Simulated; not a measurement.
The following input was run with an electronic-structure code.

```yaml
crystal:
  lattice:
    - [4.2655276055, 0.0, 0.0]
    - [-2.1327638028, 3.6940552669, 0.0]
    - [0.0, 0.0, 5.3512752713]
  atoms:
    - { symbol: Ni, position: [0.0, 0.0, 0.5] }
    - { symbol: Ni, position: [0.0, 0.0, 0.0] }
    - { symbol: Bi, position: [0.3333333333, 0.6666666667, 0.25] }
    - { symbol: Bi, position: [0.6666666667, 0.3333333333, 0.75] }
basis:
  ecutwfc: 420
kpoints:
  mp_grid: { grid: [12, 12, 8] }
hamiltonian:
  xc: pbe
scf:
  occupations: { method: gaussian, width: 0.1 }
output:
  forces: true
  stress: true
  eigenvalues: true
relax:
  adjacent_minimum: "off"
  f_tol: 0.01
  max_steps: 30
  cell: { stress_tol: 0.1, fix: [volume] }
```

It can be run as
```bash
dft run input.yaml --threads 1 --pin off --backend cpu --events-out ev --progress --plain --runs-dir out  # memory cap (--max-ram) not shown
```

Method: DFT PBE, scalar-relativistic, plane waves, PAW.

Abridged output:

```
Pseudopotentials: kind: paw
Pseudopotential: Ni, paw, valence charge 18, recommended cutoff 420 eV (normal)
Pseudopotential: Bi, paw, valence charge 15, recommended cutoff 420 eV (normal)
Functional definition: PBE
Crystal: 4 atoms, lattice volume = 84.321 Å³
Basis set: ecut = 420 eV, 1631 PW (Γ), exchange–correlation on 60×60×72 points (8 copies of the dense FFT grid, shifted against one another)
Bands: 40, of which v1, the nominal top of the filled ones, is band 33 counted from 1 (32 counted from 0)
Symmetry: 24 space group operations
Space group: P63/mmc (ITA 194), of the structure as read, at distance tolerance 4.4e-5 Å
k-points: 95 of 1152
Initial density: superposition of atomic densities (neutral atoms: chi_scale 0, normalization atom), corrected by the library's trained network
Initial wavefunctions: pseudopotential atomic-orbital guess
Functional: x = pbe(κ = 0.804, μ = 0.21951497), c = pbe(β = 0.06672455)
SCF iter   1: F=—  HF=-36472.545004 eV  |F-HF|=—  |Δ(HF+E_count)|=         —  Δρ=2.38e-3  dr2=1.07e-3  ethr=1.77e-3  ⟨swp⟩=6.5  Hψ=14924  notcnv=0  defer=17
SCF iter   2: F=—  HF=-36472.546124 eV  |F-HF|=—  |Δ(HF+E_count)|=   1.12e-3  Δρ=1.58e-3  dr2=1.25e-3  ethr=1.63e-6  ⟨swp⟩=2.7  Hψ=7903  notcnv=0  defer=23
SCF iter   3: F=—  HF=-36472.546032 eV  |F-HF|=—  |Δ(HF+E_count)|=   9.21e-5  Δρ=8.78e-4  dr2=3.47e-4  ethr=1.63e-6  ⟨swp⟩=2.1  Hψ=5181  notcnv=0  defer=23
SCF iter   4: F=—  HF=-36472.545982 eV  |F-HF|=—  |Δ(HF+E_count)|=   5.00e-5  Δρ=2.34e-4  dr2=2.97e-5  ethr=5.26e-7  ⟨swp⟩=2.0  Hψ=6062  notcnv=0  defer=23
SCF iter   5: F=—  HF=-36472.545945 eV  |F-HF|=—  |Δ(HF+E_count)|=   3.70e-5  Δρ=2.26e-4  dr2=2.99e-5  ethr=4.49e-8  ⟨swp⟩=1.1  Hψ=3620  notcnv=0  defer=23
SCF iter   6: F=—  HF=-36472.545943 eV  |F-HF|=—  |Δ(HF+E_count)|=   2.25e-6  Δρ=1.16e-4  dr2=6.96e-6  ethr=4.49e-8  ⟨swp⟩=1.0  Hψ=3610  notcnv=0  defer=23
SCF iter   7: F=—  HF=-36472.545942 eV  |F-HF|=—  |Δ(HF+E_count)|=   7.99e-7  Δρ=2.57e-5  dr2=3.08e-7  ethr=1.05e-8  ⟨swp⟩=1.6  Hψ=3782  notcnv=0  defer=23
SCF iter   8: F=-36472.545942 eV  HF=-36472.545942 eV  |F-HF|=2.18e-11  |Δ(HF+E_count)|=   2.83e-8  Δρ=1.74e-6  dr2=1.18e-9  ethr=1.52e-10  ⟨swp⟩=9.2  Hψ=17747  notcnv=0
SCF 1 converged in 8 iterations: F = -36472.545942 eV  dr2 = 1.18e-9
relax step   1: F+E_penalty+E_count = -36472.54594230 eV  Δ(F+E_penalty+E_count) = +0.000e0 eV  max|allowed force component| = 7.517e-18 eV/Å  Δτ_max = 0.0000 Å  P = -4.656 GPa  Ω = 84.321 Å³  fix = [volume]  reactions: volume -4.656 GPa (8 SCF iters, dr2 threshold 1.00e-7 eV, accepted)
Initial density: handed on by an earlier stage of this run
Initial wavefunctions: pseudopotential atomic-orbital guess (no wavefunctions were taken with the density)
SCF iter   1: F=—  HF=-36472.545986 eV  |F-HF|=—  |Δ(HF+E_count)|=         —  Δρ=2.11e-6  dr2=1.56e-9  ethr=1.11e-7  ⟨swp⟩=3.6  Hψ=25997  notcnv=0
SCF iter   2: F=—  HF=-36472.545942 eV  |F-HF|=—  |Δ(HF+E_count)|=   4.40e-5  Δρ=3.17e-6  dr2=5.16e-9  ethr=2.37e-12  ⟨swp⟩=4.0  Hψ=11958  notcnv=0
SCF iter   3: F=—  HF=-36472.545942 eV  |F-HF|=—  |Δ(HF+E_count)|=  6.18e-10  Δρ=1.37e-6  dr2=8.31e-10  ethr=2.37e-12  ⟨swp⟩=2.0  Hψ=6933  notcnv=0
SCF iter   4: F=-36472.545942 eV  HF=-36472.545942 eV  |F-HF|=7.28e-12  |Δ(HF+E_count)|=  5.82e-11  Δρ=2.27e-7  dr2=2.88e-11  ethr=1.00e-12  ⟨swp⟩=4.2  Hψ=16678  notcnv=0
SCF 2 converged in 4 iterations: F = -36472.545942 eV  dr2 = 2.88e-11
SCF converged after 4 iterations
Free energy (F): -36472.545942 eV
Harris-Foulkes:  -36472.545942 eV  (|F-HF|=7.28e-12)
Internal energy: -36472.531847 eV  (E = F + TS)
E sigma→0 (E₀):  -36472.538895 eV
Entropy (-TS):   -0.014095 eV (-3.524 meV/atom)
Fermi energy:    13.099798 eV
--- Per-component energies (eV) ---
  E_band       = -851.646731
  E_kinetic    = 1171.853944
  E_local      = -11772.972649  (includes V_loc(G=0)·N_el)
  E_nonlocal   = 2406.597554
  E_hartree    = 4748.481378
  E_xc         = -468.487663
  E_vxc        = -502.628471  (∫ρ·V_xc dr)
  E_paw        = -24601.990191  (= ΣΔE_a)
  E_vpaw       = -1651.459596  (= ΣTr[D̂ρ^β])
  E_aug_tail   = 0.000208  (compensation charges beyond the density's cutoff)
  E_ewald      = -7956.014430
  E_smearing   = -0.014095  (= −TS)
--- Forces (eV/Å), atoms counted from 1 ---
  atom   1  Ni     0.00000000     0.00000000     0.00000000
  atom   2  Ni     0.00000000     0.00000000     0.00000000
  atom   3  Bi     0.00000000     0.00000000     0.00000000
  atom   4  Bi     0.00000000     0.00000000     0.00000000
--- Stress (GPa, compression-positive) ---
       -4.643044       0.000000       0.000000
        0.000000      -4.643044       0.000000
        0.000000       0.000000      -4.681332
  P = ⅓ Tr σ = -4.6558 GPa (-46.558 kbar)
--- Band table (eV; the first three rows and the last of 95) ---
  k-point 0: bands = ["-89.5962", "-89.5920", "-50.0518", "-50.0115", "-50.0115", "-50.0069", "-50.0069", "-49.9997", "-9.6317", "-9.6317", "-9.6048", "-9.5682", "-9.5630", "-9.5630", "-9.5600", "-9.5600", "-9.5357", "-9.5357", "0.3051", "3.4487", "8.1436", "10.1130", "10.1130", "10.7049", "11.3144", "11.3144", "11.7519", "11.7519", "12.2894", "12.2894", "13.3056", "13.8088", "13.8088", "15.2745", "15.2745", "15.7292", "15.8052", "16.9374", "19.5269", "19.5269"]
  k-point 1: bands = ["-89.5960", "-89.5922", "-50.0498", "-50.0113", "-50.0113", "-50.0070", "-50.0070", "-50.0017", "-9.6309", "-9.6309", "-9.6032", "-9.5694", "-9.5672", "-9.5672", "-9.5600", "-9.5600", "-9.5323", "-9.5323", "0.3797", "3.2161", "8.4670", "10.1611", "10.1611", "10.7622", "11.3426", "11.3426", "11.6731", "11.6731", "12.2028", "12.2028", "13.1778", "13.9565", "13.9565", "15.2682", "15.2682", "15.3516", "15.9161", "17.0574", "19.3457", "19.3457"]
  k-point 2: bands = ["-89.5956", "-89.5926", "-50.0442", "-50.0108", "-50.0108", "-50.0075", "-50.0075", "-50.0073", "-9.6279", "-9.6279", "-9.5988", "-9.5816", "-9.5816", "-9.5729", "-9.5524", "-9.5524", "-9.5287", "-9.5287", "0.6015", "2.6720", "9.2684", "10.3018", "10.3018", "10.9190", "11.4239", "11.4239", "11.4463", "11.4463", "12.0369", "12.0369", "12.8776", "14.2913", "14.2913", "14.3957", "15.2382", "15.2382", "16.3977", "17.2324", "19.0004", "19.0004"]
  k-point 94: bands = ["-89.5941", "-89.5941", "-50.0258", "-50.0258", "-50.0093", "-50.0093", "-50.0092", "-50.0092", "-9.6143", "-9.6143", "-9.5920", "-9.5920", "-9.5498", "-9.5498", "-9.5491", "-9.5491", "-9.5488", "-9.5488", "2.5307", "2.5307", "8.6780", "8.6780", "8.9257", "8.9257", "11.1992", "11.1992", "11.6503", "11.6503", "11.7507", "11.7507", "12.0929", "12.0929", "12.2760", "12.2760", "17.1440", "17.1440", "19.5556", "19.5556", "20.0194", "20.0194"]
--- Relaxed structure (1 steps of the walk, 1 accepted, 1 SCFs on fresh bases) ---
  F+E_penalty+E_count = -36472.54594230 eV   max|allowed force component| = 1.561e-17 eV/Å   (the final SCF, on the basis selected at the relaxed cell)
  cell:  # Å, volume = 84.3206 Å³
    - [4.26552760, 0.0, 0.0]
    - [-2.13276380, 3.69405526, 0.0]
    - [0.0, 0.0, 5.3512752713]
  atoms:
    - { symbol: Ni, position: [0.0, 0.0, 0.50000000] }
    - { symbol: Ni, position: [0.0, 0.0, 0.0] }
    - { symbol: Bi, position: [0.33333333, 0.66666666, 0.25000000] }
    - { symbol: Bi, position: [0.66666666, 0.33333333, 0.75000000] }
```

The relaxation met its thresholds.

Spin–orbit coupling is left out, which can shift energies with elements as heavy as these. Spin polarisation was left out, and a magnetic state may lie lower.

Cost: the PBE fixed-volume relaxation behind this (4 atoms in its input) needed 29 s of wall time on one thread (processor not recorded). The program was a development build.
